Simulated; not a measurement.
How the field gradients follow the size of the cell in Al2S3O12

Reference cell: a structure deposited in the COD, its atoms then relaxed with PBE in this cell.

Space group R-3:H (No. 148); a = 8.0320, c = 21.3600 Å, γ = 120.00°.

| site | Wyckoff | site symmetry | x | y | z |
| --- | --- | --- | --- | --- | --- |
| Al1 | 6c | 3. | 0.0000 | 0.0000 | 0.8573 |
| Al3 | 6c | 3. | 0.0000 | 0.0000 | 0.6482 |
| S | 18f | 1 | 0.6211 | 0.9564 | 0.4161 |
| O11 | 18f | 1 | 0.1995 | 0.1912 | 0.8089 |
| O17 | 18f | 1 | 0.6972 | 0.1649 | 0.4223 |
| O23 | 18f | 1 | 0.7803 | 0.9189 | 0.4026 |
| O29 | 18f | 1 | 0.1430 | 0.2207 | 0.6983 |

One atom of each set is listed; the run and its k-mesh use a cell of 34 atoms with edges of 8.50, 8.50, 8.50 Å.

Level of theory: DFT, PBE, plane waves and PAW, scalar-relativistic, 420 eV cutoff, Γ-centred 3×3×3 k-points, Fermi–Dirac smearing 0.02 eV.

The cell is scaled uniformly, and the ions keep their fractional positions. The k-mesh differs between the runs (4×4×4 at 0.96, 3×3×3 at 0.99, 3×3×3 at 1.00), which moves gradients too. Five of the sites with a gradient are followed.

**Question.** How do the gradients (10²¹ V/m²) respond?

**Answer.** 

```tsv
V/V₀	Al1 V_zz (η)	Al3 V_zz (η)	S V_zz (η)	O11 V_zz (η)	O17 V_zz (η)
0.96	-0.17 (0.00)	0.093 (0.00)	1.43 (0.56)	14.38 (0.10)	13.90 (0.25)
0.99	-0.16 (0.00)	0.092 (0.00)	1.48 (0.54)	14.97 (0.09)	14.49 (0.24)
1.00	-0.16 (0.00)	0.090 (0.00)	1.49 (0.53)	15.16 (0.09)	14.68 (0.24)
```

Logarithmic slopes d ln|V_zz|/d ln V over the series: Al1 -0.6, Al3 -0.6, S 1.1, O11 1.3, O17 1.3. Point charges on a uniformly scaled lattice would give −1; charge that moves in the bonds makes the difference.

The atoms aren't relaxed in the scaled cells (forces up to 0.85 eV/Å): every bond scales with the cell, where a real crystal would keep its stiff bonds nearly fixed.

Timing: 3 timed runs behind this (inputs of 34 atoms) needed 44 s to 2.7 min of wall time each, on one thread of Arm Neoverse V1. Launch command: `dft run input.yaml --threads 1 --pin off --max-ram 3072MiB --backend cpu --events-out ev --progress --plain --runs-dir out`. The hosts were shared with other jobs. The program was a development build.
